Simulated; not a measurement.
## What a change of settings does to a run on BaS

The cell is COD entry 9008600, as deposited and not checked against the literature; nothing was relaxed. The listed cell was then made from it by scaling, straining or moving an atom.

First run: DFT, PBE, PAW with the program's default frozen-core files, scalar-relativistic.

Command: `dft run input.yaml --threads 1 --pin off --max-ram 2048MiB --backend cpu --events-out ev --progress --plain --runs-dir out` The run took 3.6 s on 1 thread of Arm Neoverse V1 (shared host), peak memory 0.37 GiB.

```yaml
crystal:
  lattice:
    - [0.0, 3.1614876932, 3.1614876932]
    - [3.1614876932, 0.0, 3.1614876932]
    - [3.1614876932, 3.1614876932, 0.0]
  atoms:
    - { symbol: Ba, position: [0.0, 0.0, 0.0] }
    - { symbol: S, position: [0.5, 0.5, 0.5] }
kpoints:
  mp_grid: { grid: [7, 7, 7] }
scf:
  occupations: { method: fermi_dirac, width: 0.01 }
hamiltonian:
  xc: pbe
  pseudopotentials: { kind: paw }
output:
  forces: true
  stress: true
  eigenvalues: true
  efg: { contact_densities: true }
  write_density: true
  write_potential: true
  elf: true
  volumetric_format: npy
```

Result: converged; pressure 2.31 GPa; gap on the k mesh 2.22 eV (the mesh can miss the band edges); 6 SCF iterations.

Spin–orbit coupling is left out, though it moves levels of the heavy atoms by tenths of an eV or more.

The input is then changed:

```diff
@@ -8,5 +8,5 @@
     - { symbol: S, position: [0.5, 0.5, 0.5] }
 kpoints:
-  mp_grid: { grid: [7, 7, 7] }
+  mp_grid: { grid: [2, 2, 2] }
 scf:
   occupations: { method: fermi_dirac, width: 0.01 }
```

Q: Predict the outcome of the changed run.

A: It converged; energy at zero smearing +139.1 meV/atom from the first run; pressure 3.46 GPa; gap on the k mesh 2.02 eV; 6 SCF iterations.
